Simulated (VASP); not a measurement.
# Input and output of a VASP PBE single-point calculation on Bi2O3 (strained database structure)

INCAR

```
LREAL = .FALSE.
GGA = PE
LASPH = .TRUE.
LWAVE = .FALSE.
LELF = .TRUE.
NELM = 120
ISMEAR = -1
ISIF = 2
LCHARG = .TRUE.
NBANDS = 32
SIGMA = 0.02
ENCUT = 520
EDIFF = 1E-7
PREC = Accurate
NSW = 0
IBRION = -1
```

KPOINTS

```
KPOINTS created by Atomic Simulation Environment
0
Gamma
12 12 4
0 0 0
```

KPOINTS_OPT

```
special points
8
Reciprocal
0.0000000000 0.0000000000 0.0000000000 1
0.5000000000 0.0000000000 0.0000000000 1
0.3333333333 0.3333333333 0.0000000000 1
0.0000000000 0.0000000000 0.5000000000 1
0.5000000000 0.0000000000 0.5000000000 1
0.3333333333 0.3333333333 0.5000000000 1
0.0000000000 0.5000000000 0.0000000000 1
0.0000000000 0.5000000000 0.5000000000 1
```

POSCAR

```
Bi O
 1.0000000000000000
     4.0271098993929586    0.0000000000000000    0.0000000000000000
    -2.0135549496964793    3.4875794767060979    0.0000000000000000
     0.0000000000000000    0.0000000000000000    6.1648664709999998
 Bi  O
   2   3
Cartesian
  2.0135549496964784  1.1625264922353662  4.6028589271334477
 -0.0000000000000001  2.3250529844707324  1.5620075438665528
  2.0135549496964784  1.1625264922353662  2.2928001924154504
 -0.0000000000000001  2.3250529844707324  3.8720662785845494
  0.0000000000000000 -0.0000000000000000  0.0000000000000000
```

VASP ran with the recommended PBE PAW datasets (48 valence electrons in the cell).

Command

```
mpirun -np 1 vasp_std
```

From OUTCAR

```
k-points           NKPTS =     69   k-points in BZ     NKDIM =     69   number of bands    NBANDS=     32

   NELECT =      48.0000    total number of electrons

   dimension x,y,z NGX =    30 NGY =   30 NGZ =   48
   dimension x,y,z NGXF=    60 NGYF=   60 NGZF=   96

  energy-cutoff  :      520.00
  volume of cell :       86.58
      direct lattice vectors                 reciprocal lattice vectors
     4.027109899  0.000000000  0.000000000     0.248317038  0.143365908  0.000000000
    -2.013554950  3.487579477  0.000000000     0.000000000  0.286731817  0.000000000
     0.000000000  0.000000000  6.164866471     0.000000000  0.000000000  0.162209515

 k-points in reciprocal lattice and weights: KPOINTS created by Atomic Simulation Env
   0.00000000  0.00000000  0.00000000       0.002
   0.08333333 -0.00000000  0.00000000       0.010
   0.16666667  0.00000000  0.00000000       0.010
   0.25000000  0.00000000  0.00000000       0.010
   0.33333333 -0.00000000  0.00000000       0.010
   0.41666667 -0.00000000  0.00000000       0.010
   0.50000000  0.00000000  0.00000000       0.005
   0.08333333  0.08333333  0.00000000       0.010
   ...

 E-fermi :   6.0282

 k-point     1 :       0.0000    0.0000    0.0000
  band No.  band energies     occupation
      1     -17.0660      2.00000
      2     -16.9956      2.00000
      3     -16.9956      2.00000
      4     -16.9907      2.00000
      5     -16.9907      2.00000
      6     -16.9765      2.00000
      7     -16.9616      2.00000
      8     -16.9616      2.00000
      9     -16.9151      2.00000
     10     -16.9151      2.00000
     11     -12.8145      2.00000
     12     -11.1027      2.00000
     13     -10.1953      2.00000
     14      -4.1903      2.00000
     15      -2.6089      2.00000
     16       1.4830      2.00000
     17       2.0488      2.00000
     18       2.0488      2.00000
     19       3.3583      2.00000
     20       3.3583      2.00000
     21       3.9579      2.00000
     22       4.2637      2.00000
     23       4.2637      2.00000
     24       5.2907      2.00000
     25       8.0341      0.00000
     26       9.6266      0.00000
     27       9.6266      0.00000
     28       9.6378      0.00000
     29       9.6378      0.00000
     30      10.7378      0.00000
     31      14.0913      0.00000
     32      16.1340      0.00000

 k-point     2 :       0.0833   -0.0000    0.0000
  band No.  band energies     occupation
      1     -17.0683      2.00000
      2     -16.9993      2.00000
      3     -16.9933      2.00000
      4     -16.9886      2.00000
      5     -16.9883      2.00000
      6     -16.9746      2.00000
      7     -16.9625      2.00000
      8     -16.9615      2.00000
      9     -16.9186      2.00000
     10     -16.9145      2.00000
     11     -12.7714      2.00000
     12     -11.1012      2.00000
     13     -10.1810      2.00000
     14      -4.2247      2.00000
     15      -2.6986      2.00000
     16       1.4080      2.00000
     17       1.9610      2.00000
     18       2.0452      2.00000
     19       3.3407      2.00000
     20       3.4656      2.00000
     21       3.9225      2.00000
     22       4.2774      2.00000
     23       4.3133      2.00000
     24       5.1883      2.00000
     25       8.1233      0.00000
     26       9.2832      0.00000
     27       9.4892      0.00000
     28       9.6666      0.00000
     29       9.9226      0.00000
     30      10.8626      0.00000
     31      14.4918      0.00000
     32      15.8484      0.00000

 k-point     3 :       0.1667    0.0000    0.0000
  band No.  band energies     occupation
      1     -17.0749      2.00000
      2     -17.0085      2.00000
      3     -16.9871      2.00000
      4     -16.9847      2.00000
      5     -16.9817      2.00000
      6     -16.9712      2.00000
      7     -16.9644      2.00000
      8     -16.9598      2.00000
      9     -16.9265      2.00000
     10     -16.9131      2.00000
     11     -12.6467      2.00000
     12     -11.1022      2.00000
     13     -10.1421      2.00000
     14      -4.3136      2.00000
     15      -2.9434      2.00000
     16       1.2301      2.00000
     17       1.7445      2.00000
     18       2.0570      2.00000
     19       3.2822      2.00000
     20       3.6750      2.00000
     21       3.7855      2.00000
     22       4.3022      2.00000
     23       4.5114      2.00000
     24       4.9205      2.00000
     25       8.2228      0.00000
     26       9.0167      0.00000
     27       9.5190      0.00000
     28       9.5745      0.00000
     29      10.2964      0.00000
     30      11.0302      0.00000
     31      14.8654      0.00000
     32      15.8785      0.00000

 k-point     4 :       0.2500    0.0000    0.0000
  band No.  band energies     occupation
      1     -17.0842      2.00000
      2     -17.0210      2.00000
      3     -16.9827      2.00000
      4     -16.9804      2.00000
      5     -16.9729      2.00000
      6     -16.9706      2.00000
      7     -16.9650      2.00000
      8     -16.9536      2.00000
      9     -16.9334      2.00000
     10     -16.9112      2.00000
     11     -12.4548      2.00000
     12     -11.1215      2.00000
     13     -10.0902      2.00000
     14      -4.4174      2.00000
     15      -3.2844      2.00000
     16       1.0321      2.00000
     17       1.4877      2.00000
     18       2.1023      2.00000
     19       3.1890      2.00000
     20       3.5507      2.00000
     21       3.8282      2.00000
     22       4.3141      2.00000
     23       4.5632      2.00000
     24       4.8704      2.00000
     25       8.1801      0.00000
     26       8.9915      0.00000
     27       9.6869      0.00000
     28       9.7633      0.00000
     29      10.6786      0.00000
     30      11.0455      0.00000
     31      14.3812      0.00000
     32      16.3704      0.00000

 k-point     5 :       0.3333   -0.0000    0.0000
  band No.  band energies     occupation
      1     -17.0943      2.00000
      2     -17.0339      2.00000
      3     -16.9842      2.00000
      4     -16.9783      2.00000
      5     -16.9714      2.00000
      6     -16.9641      2.00000
      7     -16.9608      2.00000
      8     -16.9452      2.00000
      9     -16.9361      2.00000
     10     -16.9093      2.00000
     11     -12.2228      2.00000
     12     -11.1772      2.00000
     13     -10.0396      2.00000
     14      -4.4826      2.00000
     15      -3.6532      2.00000
     16       0.8745      2.00000
     17       1.2615      2.00000
     18       2.1628      2.00000
     19       3.0881      2.00000
     20       3.2882      2.00000
     21       3.8160      2.00000
     22       4.3099      2.00000
     23       4.3457      2.00000
     24       5.2207      2.00000
     25       8.2097      0.00000
     26       9.0178      0.00000
     27       9.9094      0.00000
     28      10.1848      0.00000
     29      10.9152      0.00000
     30      11.0017      0.00000
     31      13.7872      0.00000
     32      16.3891      0.00000

 k-point     6 :       0.4167   -0.0000    0.0000
  band No.  band energies     occupation
      1     -17.1022      2.00000
      2     -17.0434      2.00000
      3     -16.9870      2.00000
      4     -16.9792      2.00000
      5     -16.9718      2.00000
      6     -16.9575      2.00000
      7     -16.9556      2.00000
      8     -16.9387      2.00000
      9     -16.9361      2.00000
     10     -16.9079      2.00000
     11     -11.9995      2.00000
     12     -11.2695      2.00000
     13     -10.0035      2.00000
     14      -4.4652      2.00000
     15      -3.9824      2.00000
     16       0.7830      2.00000
     17       1.1101      2.00000
     18       2.2098      2.00000
     19       3.0117      2.00000
     20       3.0739      2.00000
     21       3.6748      2.00000
     22       4.3005      2.00000
     23       4.3172      2.00000
     24       5.4776      2.00000
     25       8.2825      0.00000
     26       9.1356      0.00000
     27      10.0911      0.00000
     28      10.5136      0.00000
     29      10.7663      0.00000
     30      11.2150      0.00000
     31      13.3176      0.00000
     32      16.2923      0.00000

 ...

  Total       -4.8561003     -4.8561003     -3.3775006      0.0000000      0.0000000      0.0000000
  in kB      -89.8580443    -89.8580443    -62.4978022      0.0000000      0.0000000      0.0000000
  external PRESSURE =     -80.7379636 kB  Pullay stress =       0.0000000 kB

 POSITION                                       TOTAL-FORCE (eV/Angst)
 -----------------------------------------------------------------------------------
      2.01355      1.16253      4.60286         0.000000      0.000000      0.245750
      0.00000      2.32505      1.56201         0.000000     -0.000000     -0.245750
      2.01355      1.16253      2.29280         0.000000     -0.000000     -0.122546
      0.00000      2.32505      3.87207        -0.000000      0.000000      0.122546
      0.00000      0.00000      0.00000        -0.000000      0.000000      0.000000
 -----------------------------------------------------------------------------------
    total drift:                                0.000000     -0.000000     -0.000000

  FREE ENERGIE OF THE ION-ELECTRON SYSTEM (eV)
  ---------------------------------------------------
  free  energy   TOTEN  =       -28.1221868374 eV

  energy  without entropy=      -28.1221868374  energy(sigma->0) =      -28.12218684
```

| Property | Result |
| --- | --- |
| gap between bands v and c | 1.12 eV |
| least direct gap | 1.56 eV |
| pressure | -8.1 GPa |
| largest force | 0.25 eV/Å |

Band v is the last that the valence electrons fill when counted band by band, and c is the next.

The run took about 3.1 min on one core of a shared host (Intel Xeon Platinum 8488C) and held 0.36 GiB at most.
